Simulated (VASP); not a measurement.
## GdO in VASP: convergence with ENCUT

Input of the first run (ENCUT 200 eV); the others differ in this setting and in those tied to it:

The input INCAR:

```
PREC = Accurate
ENCUT = 200
EDIFF = 1E-6
ISMEAR = 0
SIGMA = 0.02
LREAL = F
LASPH = T
NELM = 150
ALGO = Normal
ISIF = 2
LWAVE = F
LCHARG = F
ISPIN = 2
MAGMOM = 7 0
LORBIT = 11
LMAXMIX = 6
GGA = PS
```

Contents of KPOINTS:

```
Automatic mesh
0
Gamma
  7 7 7
```

POSCAR

```
GdO
1.0
    0.0000000000      2.7000000000      2.7000000000
    2.7000000000      0.0000000000      2.7000000000
    2.7000000000      2.7000000000      0.0000000000
Gd O
1 1
Direct
    0.0057050000     -0.0050180000     -0.0038980000
    0.7454940000      0.7518620000      0.7563000000
```

Potentials or basis: VASP PAW PBE potentials, release 64 (Gd, O).

Run with:

```sh
$ cat potpaw_PBE.64/Gd/POTCAR potpaw_PBE.64/O/POTCAR > POTCAR
$ mpirun -np 1 vasp_std > vasp.out
```

The cell isn't the ideal one: atoms moved at random, drawn with an rms of 0.02 Å.

Hardware: 1 thread of Intel(R) Xeon(R) Platinum 8175M CPU @ 2.50GHz (Skylake/Cascade Lake) (shared host).

Problem. The values tried are 200 eV, 250 eV, 300 eV, 350 eV, 400 eV, 450 eV, 500 eV, 600 eV, 800 eV, loosest first. From which on does the largest force stay within 0.005 eV/Å of the tightest run that finished?

Solution. From 450 eV on.

```csv
ENCUT,"energy less the tightest run, at zero smearing (meV/atom)",largest force (eV/Å),largest site moment (μB),SCF cycles,CPU time (s),peak memory (GiB)
200 eV,113.56,0.129,6.91,20,180,0.18
250 eV,-67.78,0.065,6.92,21,230,0.2
300 eV,-11.82,0.086,6.86,21,270,0.24
350 eV,9.02,0.083,6.86,19,300,0.26
400 eV,3.67,0.084,6.86,21,590,0.3
450 eV,4.20,0.079,6.86,19,650,0.33
500 eV,4.29,0.078,6.86,19,690,0.35
600 eV,2.51,0.077,6.86,19,500,0.44
800 eV,0.00,0.074,6.86,19,1000,0.59
```

Against the tightest run, the largest site moment stays within 0.02 μB from 300 eV on. Not settled before the last step: the energy (to 1 meV/atom). The tightest run that finished is the yardstick and may itself not be fully converged.

Caveat, for the tightest run too: the PAW data sets were made with another functional, which shifts forces and pressure a little; a cell with one magnetic atom can't hold antiferromagnetic order, which such compounds often take. The state reached can hang on the start; a lower one may exist.
